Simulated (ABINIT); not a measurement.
# TaRu (P4/mmm) in ABINIT: reference runs

Aim: a first look at TaRu with PBE, on the cell as given and on a disturbed one.

Everything below comes from runs of ABINIT 10.8.3 (patched build). Logs are shortened: lines on timing, memory, paths and dates and some standing lists are left out, and cuts for length are marked. The log counts tension as positive stress, the text compression.

## Step 1: Starting point

The structure is tetragonal, space group P4/mmm (No. 123). Conventional cell: a = 3.053 Å, b = 3.053 Å, c = 3.389 Å, α = 90.00°, β = 90.00°, γ = 90.00°. Around Ta (site symmetry 4/mmm) lie 8 Ru at 2.74 Å and 4 Ta at 3.05 Å. Around Ru (site symmetry 4/mmm) lie 8 Ta at 2.74 Å and 4 Ru at 3.05 Å.

## Step 2: Single point, PBE

run.abi reads:

```
pp_dirpath "./"
pseudos "Ta.GGA_PBE-JTH.xml, Ru.GGA_PBE-JTH.xml"

structure "poscar:POSCAR"
natom 2

ecut 517.016339 eV
pawecutdg 38.0

kptopt 1
ngkpt 9 9 8
nshiftk 1
shiftk 0.0 0.0 0.0

ixc 11

nband 19
occopt 3
tsmear 0.05 eV

nstep 100
tolvrs 1.0e-9

iomode 3
prtwf 0
prtden 0
prteig 0
prtebands 0
enunit 2
```

POSCAR reads:

```
TaRu
1.0
    3.0530000000      0.0000000000      0.0000000000
    0.0000000000      3.0530000000      0.0000000000
    0.0000000000      0.0000000000      3.3890000000
Ta Ru
1 1
Direct
    0.5000000000      0.5000000000      0.5000000000  Ta
    0.0000000000      0.0000000000      0.0000000000  Ru
```

Potentials or basis: JTH PAW PBE v2.0.

Run with:

```
> abinit run.abi > log 2>&1
```

run.abo:

```text
.Version 10.8.3 of ABINIT
 Symmetries : space group P4/m m m (#123); Bravais tP (primitive tetrag.)
================================================================================
 Values of the parameters that define the memory need of the present run
     intxc =       0    ionmov =       0      iscf =      17    lmnmax =      18
     lnmax =       6     mgfft =      27  mpssoang =       3    mqgrid =    3001
     natom =       2  nloc_mem =       2    nspden =       1   nspinor =       1
    nsppol =       1      nsym =      16    n1xccc =       1    ntypat =       2
    occopt =       3   xclevel =       2
       mpw =         859          nfft =       15552          nkpt =          75
 PAW method is used; the additional fine FFT grid is defined by:
   mgfftf=        36    nfftf =     46656
================================================================================
================================================================================

--------------------------------------------------------------------------------
------------- Echo of variables that govern the present computation ------------
--------------------------------------------------------------------------------
 -outvars: echo values of preprocessed input variables --------
            acell      1.0000000000E+00  1.0000000000E+00  1.0000000000E+00 Bohr
              amu      1.80947900E+02  1.01070000E+02
             ecut      1.90000000E+01 Hartree
           enunit           2
                       outvar_i_n : Printing only first  50 k-points.
              ixc          11
                       outvar_i_n : Printing only first  50 k-points.
         kptrlatt        9    0    0      0    9    0      0    0    8
          kptrlen      5.12342547E+01
            natom           2
            nband          19
            ngfft          24      24      27
          ngfftdg          36      36      36
             nkpt          75
            nstep         100
             nsym          16
           ntypat           2
                       prtocc : prtvol=0, do not print more k-points.
           occopt           3
        pawecutdg      3.80000000E+01 Hartree
         pawxcdev           0
           prtden           0
        prtebands           0
           prteig           0
            prtwf           0
            rprim      5.7693338624E+00  0.0000000000E+00  0.0000000000E+00
                       0.0000000000E+00  5.7693338624E+00  0.0000000000E+00
                       0.0000000000E+00  0.0000000000E+00  6.4042818407E+00
          spgroup         123
           tolvrs      1.00000000E-09
           tsmear      1.83746611E-03 Hartree
            typat      1  2
           useylm           1
                       outvars : Printing only first  50 k-points.
           xangst      1.5265000000E+00  1.5265000000E+00  1.6945000000E+00
                       0.0000000000E+00  0.0000000000E+00  0.0000000000E+00
            xcart      2.8846669312E+00  2.8846669312E+00  3.2021409204E+00
                       0.0000000000E+00  0.0000000000E+00  0.0000000000E+00
[... 142 lines left out ...]
    2      0.00000000000000     0.00000000000000     0.00000000000000

[... 7 lines left out ...]
    2     -0.00000000000000    -0.00000000000000    -0.00000000000000
 frms,max,avg= 0.0000000E+00 0.0000000E+00   0.000E+00  0.000E+00  0.000E+00 e/A
 length scales=  1.000000000000  1.000000000000  1.000000000000 bohr
              =  0.529177210544  0.529177210544  0.529177210544 angstroms
 Fermi (or HOMO) energy (hartree) =   0.27820   Average Vxc (hartree)=  -0.47288
 Eigenvalues (hartree) for nkpt=  75  k points:
 kpt#   1, nband= 19, wtk=  0.00154, kpt=  0.0000  0.0000  0.0000 (reduced coord)
  -2.40470   -2.23976   -1.30266   -1.30076   -1.30076   -1.00459   -0.99955   -0.99955
  -0.04229    0.06126    0.06954    0.18969    0.18969    0.22098    0.29322    0.34218
   0.43574    0.43941    0.43941
      occupation numbers for kpt#   1
   2.00000    2.00000    2.00000    2.00000    2.00000    2.00000    2.00000    2.00000
   2.00000    2.00000    2.00000    2.00000    2.00000    2.00000    0.00056    0.00000
   0.00000    0.00000    0.00000
 prteigrs : prtvol=0 or 1, do not print more k-points.

 Fermi (or HOMO) energy (eV) =   7.57015   Average Vxc (eV)= -12.86781
 Eigenvalues (   eV  ) for nkpt=  75  k points:
 kpt#   1, nband= 19, wtk=  0.00154, kpt=  0.0000  0.0000  0.0000 (reduced coord)
 -65.43514  -60.94701  -35.44706  -35.39548  -35.39548  -27.33638  -27.19910  -27.19910
  -1.15076    1.66684    1.89241    5.16185    5.16185    6.01311    7.97903    9.31121
  11.85709   11.95690   11.95690
 prteigrs : prtvol=0 or 1, do not print more k-points.

--- !EnergyTerms
iteration_state     : {dtset: 1, }
comment             : Components of total free energy in Hartree
kinetic             :  1.74783539217713E+01
hartree             :  2.34006151641856E+01
xc                  : -1.20629948743379E+01
Ewald energy        : -1.28832618219827E+02
psp_core            :  1.48379639377997E+01
local_psp           : -5.98965441833369E+01
PAW spherical_terms : -9.61039619150676E+00
internal            : -1.54685620445252E+02
'-kT*entropy'       : -7.79388844490331E-04
total_energy        : -1.54686399834096E+02
total_energy_eV     : -4.20923137288585E+03
...

--- !EnergyTermsDC
iteration_state     : {dtset: 1, }
comment             : '"Double-counting" decomposition of free energy'
band_energy         : -2.11494411289825E+01
Ewald energy        : -1.28832618219827E+02
psp_core            :  1.48379639377997E+01
xc_dc               : -2.63614404201832E+01
PAW spherical_terms :  6.81991705499426E+00
internal            : -1.54685618776199E+02
'-kT*entropy'       : -7.79388844490331E-04
total_energy_dc     : -1.54686398165043E+02
total_energy_dc_eV  : -4.20923132746860E+03
...

--- !EnergyTermsWithPAWCore
iteration_state     : {dtset: 1, }
comment             : 'Components of total free energy, including PAW core contributions'
Total energy        : -2.01360295380714E+04
Total energy DC     : -2.01360295364024E+04
Total energy (eV)   : -5.47929277220944E+05
Total energy DC (eV): -5.47929277175527E+05
...

 Cartesian components of stress tensor (hartree/bohr^3)
  sigma(1 1)= -1.01473941E-04  sigma(3 2)=  0.00000000E+00
  sigma(2 2)= -1.01473941E-04  sigma(3 1)=  0.00000000E+00
  sigma(3 3)= -1.22975232E-04  sigma(2 1)=  0.00000000E+00

-Cartesian components of stress tensor (GPa)         [Pressure=  3.1963E+00 GPa]
- sigma(1 1)= -2.98546641E+00  sigma(3 2)=  0.00000000E+00
- sigma(2 2)= -2.98546641E+00  sigma(3 1)=  0.00000000E+00
- sigma(3 3)= -3.61805623E+00  sigma(2 1)=  0.00000000E+00

== END DATASET(S) ==============================================================
================================================================================

 -outvars: echo values of variables after computation  --------
            acell      1.0000000000E+00  1.0000000000E+00  1.0000000000E+00 Bohr
           etotal     -1.5468639817E+02
            fcart     -0.0000000000E+00 -0.0000000000E+00 -0.0000000000E+00
                      -0.0000000000E+00 -0.0000000000E+00 -0.0000000000E+00
            rprim      5.7693338624E+00  0.0000000000E+00  0.0000000000E+00
                       0.0000000000E+00  5.7693338624E+00  0.0000000000E+00
                       0.0000000000E+00  0.0000000000E+00  6.4042818407E+00
           strten     -1.0147394086E-04 -1.0147394086E-04 -1.2297523156E-04
                       0.0000000000E+00  0.0000000000E+00  0.0000000000E+00
           xangst      1.5265000000E+00  1.5265000000E+00  1.6945000000E+00
                       0.0000000000E+00  0.0000000000E+00  0.0000000000E+00
             xred      5.0000000000E-01  5.0000000000E-01  5.0000000000E-01
                       0.0000000000E+00  0.0000000000E+00  0.0000000000E+00
 Calculation completed.
```

Run time: 64 s. Hardware: 1 thread of Intel Xeon at 2.70GHz, shared host; peak memory 0.13 GiB.

Results:

```yaml
Free_energy: -4209.2313 eV
Pressure: 3.2 GPa
Band_gap_on_the_k_mesh: none (metal or under the smearing width)
Valence_electrons_inside_the_program's_atomic_spheres: Ta 10.56; Ru 13.78
```

## Step 3: Single point, PBE (atoms moved at random, drawn with an rms of 0.05 Å)

run.abi reads:

```
pp_dirpath "./"
pseudos "Ta.GGA_PBE-JTH.xml, Ru.GGA_PBE-JTH.xml"

acell 3*1.0 Angstrom
rprim
     3.0530000000     0.0000000000     0.0000000000
     0.0000000000     3.0530000000     0.0000000000
     0.0000000000     0.0000000000     3.3890000000
ntypat 2
znucl 73 44
natom 2
typat 1 2
xred
     0.5018360000     0.5088510000     0.4846810000
     0.0010170000    -0.0066490000    -0.0035920000
chkprim 0
chksymtnons 0
tolsym 1.0e-6

ecut 19.0
pawecutdg 38.0

kptopt 1
ngkpt 9 9 8
nshiftk 1
shiftk 0.0 0.0 0.0

ixc 11

nband 19
occopt 3
tsmear 0.05 eV

nstep 100
tolvrs 1.0e-9

iomode 3
prtwf 0
prtden 0
prteig 0
prtebands 0
enunit 1
```

Potentials or basis: JTH PAW PBE v2.0.

Run with:

```
> abinit run.abi > log 2>&1
```

run.abo:

```text
.Version 10.8.3 of ABINIT
 Symmetries : space group P1 (#  1); Bravais aP (primitive triclinic)
================================================================================
 Values of the parameters that define the memory need of the present run
     intxc =       0    ionmov =       0      iscf =      17    lmnmax =      18
     lnmax =       6     mgfft =      27  mpssoang =       3    mqgrid =    3001
     natom =       2  nloc_mem =       2    nspden =       1   nspinor =       1
    nsppol =       1      nsym =       1    n1xccc =       1    ntypat =       2
    occopt =       3   xclevel =       2
       mpw =         859          nfft =       15552          nkpt =         325
 PAW method is used; the additional fine FFT grid is defined by:
   mgfftf=        36    nfftf =     46656
================================================================================
================================================================================

--------------------------------------------------------------------------------
------------- Echo of variables that govern the present computation ------------
--------------------------------------------------------------------------------
 -outvars: echo values of preprocessed input variables --------
            acell      1.8897261259E+00  1.8897261259E+00  1.8897261259E+00 Bohr
              amu      1.80947900E+02  1.01070000E+02
          chkprim           0
      chksymtnons           0
             ecut      1.90000000E+01 Hartree
           enunit           1
                       outvar_i_n : Printing only first  50 k-points.
              ixc          11
[... 219 lines left out ...]
'-kT*entropy'       : -7.61411665523364E-04
total_energy_dc     : -1.54686020010927E+02
total_energy_dc_eV  : -4.20922103737087E+03
...

--- !EnergyTermsWithPAWCore
iteration_state     : {dtset: 1, }
comment             : 'Components of total free energy, including PAW core contributions'
Total energy        : -2.01360291630073E+04
Total energy DC     : -2.01360291582483E+04
Total energy (eV)   : -5.47929267014928E+05
Total energy DC (eV): -5.47929266885429E+05
...

 Cartesian components of stress tensor (hartree/bohr^3)
  sigma(1 1)= -1.14862222E-04  sigma(3 2)=  1.14733062E-06
  sigma(2 2)= -1.08179059E-04  sigma(3 1)=  3.12615186E-08
  sigma(3 3)= -1.33477123E-04  sigma(2 1)= -1.91398737E-07

-Cartesian components of stress tensor (GPa)         [Pressure=  3.4964E+00 GPa]
- sigma(1 1)= -3.37936325E+00  sigma(3 2)=  3.37556323E-02
- sigma(2 2)= -3.18273780E+00  sigma(3 1)=  9.19745630E-04
- sigma(3 3)= -3.92703252E+00  sigma(2 1)= -5.63114526E-03

== END DATASET(S) ==============================================================
================================================================================

 -outvars: echo values of variables after computation  --------
            acell      1.8897261259E+00  1.8897261259E+00  1.8897261259E+00 Bohr
           etotal     -1.5468602001E+02
            fcart     -2.7275786353E-04 -4.9922974264E-03  4.1549074853E-03
                       2.7275786353E-04  4.9922974264E-03 -4.1549074853E-03
            rprim      3.0530000000E+00  0.0000000000E+00  0.0000000000E+00
                       0.0000000000E+00  3.0530000000E+00  0.0000000000E+00
                       0.0000000000E+00  0.0000000000E+00  3.3890000000E+00
           strten     -1.1486222223E-04 -1.0817905900E-04 -1.3347712252E-04
                       1.1473306210E-06  3.1261518560E-08 -1.9139873711E-07
           xangst      1.5321053080E+00  1.5535221030E+00  1.6425839090E+00
                       3.1049010000E-03 -2.0299397000E-02 -1.2173288000E-02
             xred      5.0183600000E-01  5.0885100000E-01  4.8468100000E-01
                       1.0170000000E-03 -6.6490000000E-03 -3.5920000000E-03
 Calculation completed.
```

Run time: 3.8 min. Hardware: 1 thread of Intel Xeon at 2.70GHz, shared host; peak memory 0.25 GiB.

Results:

```yaml
Free_energy: -4209.2210 eV
Pressure: 3.5 GPa
Largest_force: 0.334 eV/Å
Band_gap_on_the_k_mesh: none (metal or under the smearing width)
Valence_electrons_inside_the_program's_atomic_spheres: Ta 10.56; Ru 13.77
```

Forces on the atoms (eV/Å):
```
Ta  -0.014 -0.257  0.214
Ru   0.014  0.257 -0.214
```
